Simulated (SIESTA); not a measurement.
**MoN2 under changes of volume**

One of the cells (13.204 Å³/atom); the others are scaled copies at fixed shape and fractional positions:

```xyz
6
Lattice="5.4002 -1.8814 0.0000 5.4002 1.8814 0.0000 -1.5963 0.0000 3.8989" Properties=species:S:1:pos:R:3 pbc="T T T"
Mo    6.1708    0.0000    1.2002
Mo    3.0334    0.0000    2.6986
N     4.9695    0.0000    3.2942
N     4.2347    0.0000    0.6047
N     8.1128    0.0000    2.1698
N     1.0914    0.0000    1.7290
```

The cell comes from a database or a generator and needn't be the stable form of this composition.

```yaml
Program: SIESTA 5.4.2
Functional: PBE
Potentials_or_basis: PseudoDojo 0.4 standard (PBE files)
Basis: DZP (energy shift 0.003 Ry; two zetas on semicore shells)
Grid_cutoff: 800 Ry
Energy_shift: 0.003 Ry
k_mesh: 8 × 8 × 7
Occupations: fermi-dirac, width 0.05 eV
Spin: no spin polarisation
```

| volume (Å³/atom) | energy over the lowest point (meV/atom) | pressure (GPa) | largest force (eV/Å) |
| --- | --- | --- | --- |
| 12.168 | ? | ? | ? |
| 12.427 | 26.60 | 13.3 | 1.166 |
| 12.686 | 9.61 | 7.8 | 0.750 |
| 13.204 | 0.00 | -1.5 | 0.220 |
| 13.463 | 5.78 | -5.5 | 0.413 |
| 13.722 | 17.70 | -9.1 | 0.667 |

Q: What does the run at 12.168 Å³/atom give?

A: Energy over the lowest point 52.90 meV/atom; pressure 19.4 GPa; largest force 1.616 eV/Å.

Worked out: A Birch-Murnaghan fit of order 3 (a polynomial in V^(-2/3)) to the other rows has its minimum at 13.11 Å³/atom with B0 = V·E''(V) = 221 GPa and B' = 4.3 at fixed shape and positions, which overstates the stiffness. It gives 52.93 meV/atom at 12.168 Å³/atom, against the run's 52.90, and -dE/dV = 19.4 GPa, against 19.4.

Energies are extrapolated to zero smearing.

Caveats: the basis of atomic orbitals isn't converged, which shifts pressures, moduli and gaps; forces of over 1 eV/Å show positions far from the minimum, so gaps and moduli don't describe the material at rest (some runs).

Timing: 6 timed runs behind this (PBE single point; inputs of 6 atoms) took 3 to 4.2 min of wall time each (median 3.4 min), on one thread of Intel Xeon 6975P-C (Granite Rapids). Launch command of the longest: `siesta < MoN2.fdf > MoN2.out 2>&1`. The hosts were shared with other jobs, which can slow a run.
